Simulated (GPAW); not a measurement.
The system is ZnCdSe2.

```
CELL_PARAMETERS angstrom
4.15045 0.00000 0.00000
0.00000 4.15045 0.00000
0.00000 0.00000 5.96197
ATOMIC_POSITIONS crystal
Cd 0.00000 0.00000 0.00000
Se 0.50000 0.00000 0.27392
Se 0.00000 0.50000 0.72608
Zn 0.50000 0.50000 0.50000
```

The cell comes from a database or a generator and needn't be the stable form of this composition.

Program: GPAW 26.7.0. Alike in all runs: task band structure; no spin polarisation; cell as given; k mesh 5 × 5 × 4; cutoff (eV) 600; smearing fermi-dirac 0.05 eV.

Question: Order these runs on this cell by their pressure, lowest first.
A. level PBE; potentials or basis GPAW PAW data sets (gpaw-data 1.2.1), pw
B. level LDA; potentials or basis the program's PAW data sets (release 1.2.1) made for this functional, pw
C. level PBEsol; potentials or basis PAW data sets generated in the run's folder for this functional, pw
D. level BLYP; potentials or basis PAW data sets generated in the run's folder for this functional, pw; eigensolver davidson

Answer: B (-3.5 GPa), C (-1.4 GPa), A (1.6 GPa), D (4.5 GPa).

Wall-clock times with 4 atoms in the input: LDA band structure, 3.7 min; PBE band structure, 3.7 min; PBEsol band structure, 3.8 min; BLYP band structure, 4.6 min. They ran on one thread of Arm Neoverse V1. Each time covers all that its run computed. The hosts were shared with other jobs.
